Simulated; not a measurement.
**Band structure of NaFeO2**

```yaml
crystal:
  lattice:
    - [1.50937, 0.87143, 5.31135]
    - [-1.50937, 0.87143, 5.31135]
    - [0.00000, -1.74287, 5.31135]
  atoms:
    - { symbol: Na, position: [0.00000, 0.00000, 0.00000] }
    - { symbol: Fe, position: [0.50000, 0.50000, 0.50000] }
    - { symbol: O, position: [0.22200, 0.22200, 0.22200] }
    - { symbol: O, position: [0.77800, 0.77800, 0.77800] }
```

Atoms are numbered in the order listed.

The cell comes from COD entry 1010644, which wasn't checked; take it as a given geometry. It differs from other determinations.

Semilocal functionals without U often leave such compounds metallic or with too small a gap, and the real magnetic order may differ.

Other magnetic orders may lie lower; this is the state that the run reached.

Computed with DFT, PBE, all-electron LAPW, scalar-relativistic.

Sampling and basis: a Γ-centred 14×14×14 k mesh, Fermi–Dirac smearing of 0.05 eV, basis error target 0.5 meV/atom, spin-polarised from start moments Fe2 3 μB, ending with a cell moment of 1.00 μB.

Points in fractions of the reciprocal vectors of this cell: Γ (0, 0, 0), T (0.5, 0.5, 0.5), H2 (0.815, 0.185, 0.5), H0 (0.5, -0.185, 0.185), L (0.5, 0, 0), S0 (0.342, -0.342, 0), S2 (0.658, 0, 0.342), F (0.5, 0, 0.5). The path joins them by straight lines in the order Γ–T–H2–H0–L–Γ–S0–S2–F; legs that retrace an earlier one aren't tabulated. Energies are in eV from the Fermi level.

Problem. List the spin-up levels at L between -14 and 8 eV.

Solution. -7.38, -5.93, -5.23, -4.68, -4.43, -3.68, -1.53, -1.26, -0.92, 1.04, 1.87, 6.44, 6.84.

Problem. List the spin-down levels at H2 between -14 and 8 eV.

Solution. -6.41, -6.40, -6.06, -4.27, -4.06, -3.83, -0.53, 0.07, 0.15, 1.59, 1.68, 6.61, 7.43.

Problem. List the spin-up levels at Γ between -14 and 8 eV.

Solution. -6.90, -6.15 (×2), -3.14, -2.81 (×2), -1.62 (×2), -0.60, 1.90, 2.01 (×2), 6.77.

Problem. What is the band gap?

Solution. None at this level of theory (metallic, semimetallic, or a small gap that the functional closes).

The run behind this (4 atoms in its input) took 5.6 min (wall time) on one thread (processor not recorded). The program was a development build.
